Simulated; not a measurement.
## HgWO4: reading a single point

```
Hg W O
1.0
     0.00000    6.08306    0.00000
     5.74696   -3.04153    0.00000
     2.04847    0.00000   -4.78889
Hg W O
2 2 8
Direct
  0.50000 0.50000 0.00000
  0.00000 0.50000 0.50000
  0.18790 0.00000 0.75000
  0.81210 0.00000 0.25000
  0.18840 0.19320 0.97210
  0.99520 0.80680 0.52790
  0.81160 0.80680 0.02790
  0.00480 0.19320 0.47210
  0.48380 0.23200 0.52550
  0.25180 0.76800 0.97450
  0.51620 0.76800 0.47450
  0.74820 0.23200 0.02550
```

Single point with r2SCAN, no spin polarisation. Cutoff 500 eV, PAW datasets, 5×5×5 Γ-centred k mesh, fermi-dirac filling (width 0.1 eV).

Task: Give the Bader charges.

Result: Bader charges in e: Hg +1.20, W +3.02, O -1.13 to -0.98. In the mean W gives up most and O takes most.

Task: What is the band gap?

Result: The gap is 2.74 eV, indirect (the least direct gap found is 2.92 eV). A semilocal functional usually gives too small a gap.

Task: Which orbitals make up the band edges?

Result: Within 0.7 eV of the edges, the states project mainly on O p (84 %) below the gap and on W d (37 %), Hg s (33 %) and O p (16 %) above it.

Task: What do density and ELF say about some of the short contacts?

Result: W–O at 1.77 Å: least valence density 1.61 e/Å³ and ELF 0.36 there. Hg–O at 2.06 Å: least valence density 0.76 e/Å³ and ELF 0.21 there. These are pseudo-fields; inside the PAW spheres they differ from the all-electron ones.

Origin: a database entry at a rescaled volume. Caveats: no spin-orbit coupling, which can shift this gap by tenths of an eV.

The run behind this (12 atoms in its input) took 3.1 min on one thread (processor not recorded). The program was a development build.
